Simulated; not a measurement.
# TlBr: strain and displacement

```yaml
crystal:
  lattice:
    - [3.97000, 0.00000, 0.00000]
    - [0.00000, 3.97000, 0.00000]
    - [0.00000, 0.00000, 3.97000]
  atoms:
    - { symbol: Tl, position: [0.00000, 0.00000, 0.00000] }
    - { symbol: Br, position: [0.50000, 0.50000, 0.50000] }
```

Atoms are numbered in the order listed.

The cell is COD entry 9008793, as deposited and not checked against the literature; nothing was relaxed. It is an old determination, and later ones may differ.

No spin–orbit coupling, which matters for the heavy atoms here.

Theory: DFT, PBE, all-electron PAW with datasets made for the crystal, scalar-relativistic.

The runs use a Γ-centred 8×8×8 k mesh, Fermi–Dirac smearing of 0.03 eV, cutoff 240 eV (chosen by the program for this cell), no spin polarisation.

The unchanged cell is at 1.43 GPa.

x, y and z are the Cartesian axes of the cell as listed; fractional coordinates follow a strain, and an engineering shear is twice the off-diagonal strain component.

Vzz stands for the principal value of largest size of the field-gradient tensor, whatever its axis.

No spin–orbit coupling: at heavy atoms the gradients can be off by tens of per cent for that reason.

Q: With this change (z strained by -1 % at fixed volume), what becomes of the energy and stress and field gradients and gap?

A: Energy change under 1 meV/atom; stress change (xx, yy, zz, yz, xz, xy) -0.13, -0.13, 0.25, 0.00, 0.00, 0.00 GPa, compression positive; Vzz in 10²¹ V/m²: Tl1 0 → 0.37 (η = 0.00), Br2 0 → -0.86 (η = 0.00); gap on the k mesh 1.84 → 1.76 eV.

Q: With this change (z strained by +2 % at fixed volume), what becomes of the energy and stress and field gradients and gap?

A: Energy change +1 meV/atom; stress change (xx, yy, zz, yz, xz, xy) 0.24, 0.24, -0.49, 0.00, 0.00, 0.00 GPa, compression positive; Vzz in 10²¹ V/m²: Tl1 0 → -0.75 (η = 0.00), Br2 0 → 1.66 (η = 0.00); gap on the k mesh 1.84 → 1.72 eV.

Q: With this change (atom 2 (Br) moved by (0.0000, 0.0000, 0.0300) Å), what becomes of the energy and stress and field gradients and gap?

A: Energy change under 1 meV/atom; stress change (xx, yy, zz, yz, xz, xy) 0.00, 0.00, 0.01, 0.00, 0.00, 0.00 GPa, compression positive; Vzz in 10²¹ V/m²: Tl1 0 → 0.02 (η = 0.00), Br2 0 → -0.02 (η = 0.00); gap on the k mesh 1.84 → 1.84 eV.

Timing: 4 timed runs behind this (inputs of 2 atoms) needed 7.1 to 14 s of wall time each, on one thread (processor not recorded). The program was a development build.
